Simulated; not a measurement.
Runs of the program on Bi. The structure is cubic, space group Im-3m (No. 229). Conventional cell: a = 3.963 Å, b = 3.963 Å, c = 3.963 Å, α = 90.00°, β = 90.00°, γ = 90.00°. Around Bi (site symmetry m-3m) lie 8 Bi at 3.43 Å. This isn't the form of Bi at room conditions, which is rhombohedral.

```tsv
task	level	spin	cell	k mesh	cutoff (eV)	smearing	points for each segment of the path	atoms under strain	mesh quality	gap on the mesh (eV)	pressure (GPa)	relaxed volume (Å³/atom)
band structure	PBEsol	off	as given	9 × 9 × 9	420	fermi-dirac 0.05 eV	14	-	not flagged	none	-2.0	-
relaxation of cell and atoms	PBEsol+D4	off	relaxed	9 × 9 × 9	420	fermi-dirac 0.05 eV	-	-	not flagged	-	0.0	29.17
single point	r2SCAN0	collinear, ferromagnetic start	as given	5 × 5 × 5	500	methfessel-paxton 0.2 eV	-	-	coarse	none	-2.9	-
relaxation of cell and atoms	revPBE+D3(BJ)	off	relaxed	9 × 9 × 9	420	fermi-dirac 0.05 eV	-	-	not flagged	none	0.0	(a)
band structure	r2SCAN	SOC, no magnetisation	as given	7 × 7 × 7	500	fermi-dirac 0.05 eV	14	-	not flagged	none	(c)	-
relaxation of cell and atoms	PBEsol	off	relaxed	9 × 9 × 9	420	fermi-dirac 0.05 eV	-	-	not flagged	-	0.0	30.05
relaxation of cell and atoms	revPBE	off	relaxed	9 × 9 × 9	420	fermi-dirac 0.05 eV	-	-	not flagged	none	0.0	(b)
relaxation of cell and atoms	revPBE+D4	off	relaxed	9 × 9 × 9	420	fermi-dirac 0.05 eV	-	-	not flagged	-	0.0	30.05
relaxation of cell and atoms	LDA	off	relaxed	9 × 9 × 9	420	fermi-dirac 0.05 eV	-	-	not flagged	-	0.0	29.35
relaxation of cell and atoms	PBEsol+D3(BJ)	off	relaxed	9 × 9 × 9	420	fermi-dirac 0.05 eV	-	-	not flagged	-	0.0	28.52
relaxation of cell and atoms	RPBE+D3(BJ)	off	relaxed	9 × 9 × 9	420	fermi-dirac 0.05 eV	-	-	not flagged	none	0.0	22.51
elastic constants	LDA	off	as given	7 × 7 × 7	420	fermi-dirac 0.05 eV	-	clamped	not flagged	none	-2.3	-
```

Alike in all rows: potentials or basis built-in PAW.

Fill in the values left out.

(a) 29.55; (b) 32.25; (c) 1.8.

Caveats: some runs use coarse meshes; the PAW data sets come from PBE, with cores solved anew for the run's functional, which leaves a small shift of forces and pressure; spin-orbit coupling is left out, which moves the levels of the heavy elements (some runs); the plane-wave basis is chosen anew once the cell has moved, so the energies of steps on either side of that aren't comparable (some runs); pairwise dispersion overbinds metals, which lowers pressure and volume (some runs); the thresholds are loose for stress (some runs); the volume moved by over 15 % (some runs); the elastic tensor has a negative eigenvalue, so either the cell is unstable as it stands or the mesh is too thin (some runs).

A k mesh can miss the band edges, and rows without SOC leave out spin-orbit coupling on Bi.

A gap of «none» marks a metal or a gap under the smearing width.

Runs at the PBE level aren't shown here.

Timing: 12 timed runs behind this needed 1.2 to 32 s of wall time each (median 2.2 s), on 2 threads of Intel Xeon Platinum 8375C (Ice Lake) or Intel Xeon at 2.7 GHz. For example: PBEsol band structure, 1.2 s; PBEsol+D4 cell relaxation, 1.8 s; PBEsol+D3(BJ) cell relaxation, 1.8 s; revPBE+D4 cell relaxation, 2.6 s; LDA elastic-constant run, 3.4 s; r2SCAN0 single point, 32 s. Launch command: `dft run input.yaml --threads 2 --pin off --max-ram 5632MiB --backend cpu --events-out ev --progress --plain --runs-dir out`. Each time covers all that its run computed. The hosts were shared with other jobs. The program was a development build.
